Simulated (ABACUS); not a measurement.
SrHfO3 under changes of volume

One of the cells (13.924 Å³/atom); the others are scaled copies at fixed shape and fractional positions:

```
Hf Sr O
1.0
     4.11380    0.00000    0.00000
     0.00000    4.11380    0.00000
     0.00000    0.00000    4.11380
Hf Sr O
1 1 3
Direct
  0.00000 0.00000 0.00000
  0.50000 0.50000 0.50000
  0.00000 0.00000 0.50000
  0.00000 0.50000 0.00000
  0.50000 0.00000 0.00000
```

| Property | Result |
| --- | --- |
| Program | ABACUS 3.10.1 |
| Functional | PBEsol |
| Potentials or basis | PseudoDojo NC SR 0.4.1 PBEsol standard |
| Cutoff | 1143 eV |
| Density cutoff | 4572 eV |
| Basis | plane waves |
| k mesh | 7 × 7 × 7 |
| Occupations | fermi-dirac, width 0.05 eV |
| Spin | no spin polarisation |

```csv
volume (Å³/atom),energy over the lowest point (meV/atom),pressure (GPa),gap on the mesh (eV)
13.088,16.56,8.9,3.90
13.367,4.76,4.7,3.86
13.645,0.00,0.8,3.83
13.924,?,?,?
14.202,8.76,-5.7,3.75
14.481,21.05,-8.5,3.71
14.759,37.88,-10.9,3.67
```

**Question.** What does the run at 13.924 Å³/atom give?

**Answer.** Energy over the lowest point 1.55 meV/atom; pressure -2.6 GPa; gap on the mesh 3.79 eV.

Worked out: A Birch-Murnaghan fit of order 3 (a polynomial in V^(-2/3)) to the other rows has its minimum at 13.71 Å³/atom with B0 = V·E''(V) = 174 GPa and B' = 4.3. It gives 1.56 meV/atom at 13.924 Å³/atom, against the run's 1.55, and -dE/dV = -2.6 GPa, against -2.6. A straight line through the other rows of the gap, of slope -1.91 eV per unit of ln V, gives 3.78 eV, against the run's 3.79.

Energies are extrapolated to zero smearing.

Caveats: there are fewer bands than atomic start orbitals, so a level may be missed at k points of high symmetry; spin-orbit coupling is left out, which moves the levels of the heavy elements; an odd mesh through Γ misses points on the zone boundary, where band edges often lie.

Run times: 7 timed runs behind this (PBEsol equation of state; inputs of 5 atoms) needed 13 to 21 s of wall time each (median 15 s), on 4 MPI ranks of AMD EPYC 7R43 (Zen 3). Launch command: `OMP_NUM_THREADS=1 mpirun -np 4 abacus > log`. The hosts were shared, so the times are rough.
